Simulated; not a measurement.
# Smearing, entropy and the zero-width energy in MoP$_{2}$

All numbers below come from an electronic-structure code, DFT PBE, scalar-relativistic, plane waves, PAW.

```
Mo P
1.0
     1.58170   -5.59848    0.00000
     1.58170    5.59848    0.00000
     0.00000    0.00000    4.99442
Mo P
2 4
Direct
  0.90647 0.09353 0.49907
  0.09353 0.90647 0.99907
  0.56912 0.43088 0.38023
  0.43088 0.56912 0.88023
  0.29965 0.70035 0.19571
  0.70035 0.29965 0.69571
```

The plane-wave cutoff is 420 eV, the Γ-centred k-mesh is 12×12×8 and the spin treatment is unpolarised.

The same metal under several smearings of width σ, on one mesh. F is the free energy, TS the smearing's entropy term for the cell of 6 atoms, and E = F + TS. Gaussian occupations are ½ erfc[(ε − μ)/σ], and N counts both spins.

```csv
rule,σ (eV),F − F(narrowest) (meV/atom),TS (meV/cell)
Fermi–Dirac,0.02,-0.171,1.848
Fermi–Dirac,0.05,-0.835,8.742
Fermi–Dirac,0.1,-2.952,34.114
Fermi–Dirac,0.5,-125.256,1934.828
Gaussian,0.01,0.000,0.075
Gaussian,0.1,-0.553,5.622
Gaussian,0.2,-1.849,19.995
Gaussian,0.5,-11.271,149.317
```

Q: For a density of states N (both spins) that is flat over the smeared range, TS = Nσ²/2 (Gaussian) and (π²/3)Nσ² (Fermi–Dirac). What N does each run give?

A:
```tsv
rule	σ (eV)	N (states/eV a cell)
Fermi–Dirac	0.02	1.40
Fermi–Dirac	0.05	1.06
Fermi–Dirac	0.1	1.04
Fermi–Dirac	0.5	2.35
Gaussian	0.01	1.49
Gaussian	0.1	1.12
Gaussian	0.2	1.00
Gaussian	0.5	1.19
```

Equal entropy needs σ_Gauss = π√(2/3) σ_FD = 2.57 σ_FD, so a Fermi–Dirac width acts like a Gaussian one 2.57 times as large. At moderate widths N lies between 1.00 and 1.40. The drift shows structure in the density of states within the smeared window (a rise with width points to a dip at the Fermi level, a fall to a peak or a steep flank), or a mesh too coarse for the narrower widths. At the narrowest widths only the few mesh levels within σ of μ count, so N can scatter there.

Q: To second order F = E0 − TS/2 and E = E0 + TS/2. How well does E0 = (E + F)/2 undo the smearing?

A:
```tsv
rule	σ (eV)	F − E0(narrowest) (meV/atom)	(E + F)/2 − E0(narrowest) (meV/atom)
Fermi–Dirac	0.02	-0.18	-0.02
Fermi–Dirac	0.05	-0.84	-0.11
Fermi–Dirac	0.1	-2.96	-0.12
Fermi–Dirac	0.5	-125.26	35.97
Gaussian	0.01	-0.01	0.00
Gaussian	0.1	-0.56	-0.09
Gaussian	0.2	-1.86	-0.19
Gaussian	0.5	-11.28	1.17
```

At Fermi–Dirac 0.1 eV the free energy is off by -2.96 meV/atom and the mean by -0.12. What remains is of order σ⁴ plus the mesh error of the narrowest run, which is no exact reference. Forces and stress are derivatives of F, not of E0, so they keep the σ² error.

Timing: 8 timed runs behind this (PBE single point; inputs of 6 atoms) took 36 to 51 s of wall time each (median 41 s), on one thread of Intel Xeon at 2.7 GHz. Launch command: `dft run input.yaml --threads 1 --pin off --max-ram 2560MiB --backend cpu --events-out ev --progress --plain --runs-dir out`. The hosts were shared, so the times are rough. The program was a development build.
